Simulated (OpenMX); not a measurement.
Set up this calculation in OpenMX 3.8.5, as the native input.

```
Task                : band structure
Functional          : PBE
Potentials or basis : OpenMX 2013 PBE set, Sn7.0-s3p2d2, S7.0-s2p2d1f1, grid cutoff 500 Ry
k mesh              : 7 × 7 × 5
Occupations         : fermi-dirac, width 0.05 eV
Spin                : non-collinear spin, zero start, spin-orbit coupling
Starting moments    : [[0.0, 0.0, 0.0], [0.0, 0.0, 0.0], [0.0, 0.0, 0.0]] μB
Mixing scheme       : rmm-diisk
SCF threshold       : 1e-07 Ha
Solver              : band
Max SCF cycles      : 100
```

The system is SnS2 (Berndtite-2T).

```
Sn S
1.0
     3.63900    0.00000    0.00000
    -1.81950    3.15147    0.00000
     0.00000    0.00000    5.86800
Sn S
1 2
Direct
  0.00000 0.00000 0.00000
  0.66667 0.33333 0.75000
  0.33333 0.66667 0.25000
```

These files were run (other wordings do the same):

SnS2.dat

```
System.CurrrentDirectory             ./
System.Name                          SnS2
DATA.PATH                            ./DFT_DATA13
level.of.stdout                      1
level.of.fileout                     1
Species.Number                       2
<Definition.of.Atomic.Species
  Sn  Sn7.0-s3p2d2           Sn_PBE13
  S   S7.0-s2p2d1f1          S_PBE13
Definition.of.Atomic.Species>

Atoms.Number                         3
Atoms.SpeciesAndCoordinates.Unit     FRAC
<Atoms.SpeciesAndCoordinates
    1  Sn    0.0000000000    0.0000000000    0.0000000000   7.000  7.000     0.00    0.00    0.00    0.00  0  off
    2  S     0.6666666667    0.3333333333    0.7500000000   3.000  3.000     0.00    0.00    0.00    0.00  0  off
    3  S     0.3333333333    0.6666666667    0.2500000000   3.000  3.000     0.00    0.00    0.00    0.00  0  off
Atoms.SpeciesAndCoordinates>

Atoms.UnitVectors.Unit               Ang
<Atoms.UnitVectors
     3.6390000000    0.0000000000    0.0000000000
    -1.8195000000    3.1514664444    0.0000000000
     0.0000000000    0.0000000000    5.8680000000
Atoms.UnitVectors>

scf.XcType                           GGA-PBE
scf.SpinPolarization                 nc
scf.SpinOrbit.Coupling               on
scf.ElectronicTemperature            580.226
scf.energycutoff                     500.0
scf.maxIter                          100
scf.EigenvalueSolver                 band
scf.Kgrid                            7 7 5
scf.Mixing.Type                      rmm-diisk
scf.Init.Mixing.Weight               0.05
scf.Min.Mixing.Weight                0.001
scf.Max.Mixing.Weight                0.3
scf.Mixing.History                   25
scf.Mixing.StartPulay                8
scf.criterion                        1.0e-7
MD.Type                              nomd
Band.dispersion                      on
Band.Nkpath                          9
<Band.kpath
   17   0.000000  0.000000  0.000000    0.500000  0.000000  0.000000  G M
   10   0.500000  0.000000  0.000000    0.333333  0.333333  0.000000  M K
   20   0.333333  0.333333  0.000000    0.000000  0.000000  0.000000  K G
    9   0.000000  0.000000  0.000000    0.000000  0.000000  0.500000  G A
   17   0.000000  0.000000  0.500000    0.500000  0.000000  0.500000  A L
   10   0.500000  0.000000  0.500000    0.333333  0.333333  0.500000  L H
   20   0.333333  0.333333  0.500000    0.000000  0.000000  0.500000  H A
    9   0.500000  0.000000  0.500000    0.500000  0.000000  0.000000  L M
    9   0.333333  0.333333  0.000000    0.333333  0.333333  0.500000  K H
Band.kpath>
```

Potentials or basis: OpenMX 2013 PBE set, Sn7.0-s3p2d2, S7.0-s2p2d1f1, grid cutoff 500 Ry.

The run is started by

```console
$ openmx SnS2.dat -nt 1 > SnS2.std
```

Results of the run:

| Property | Result |
| --- | --- |
| Largest force | 0.669 eV/Å |
| Band gap on the k mesh | 1.42 eV, indirect (least direct gap 1.93 eV) |
| Band gap along the path | 1.41 eV, indirect (least direct gap 1.95 eV) |
| Net moment | 0.00 μB per cell |
| Mulliken charges | Sn +0.77; S -0.38 e |

Caveat: Mulliken charges move with the basis; total energies with and without spin-orbit coupling shouldn't be compared in this program; the basis of atomic orbitals isn't converged, which shifts pressures, moduli and gaps.

Run time: 6 min on 1 thread of Intel(R) Xeon(R) 6975P-C (Granite Rapids), with other jobs on the host, peak memory 1.6 GiB.
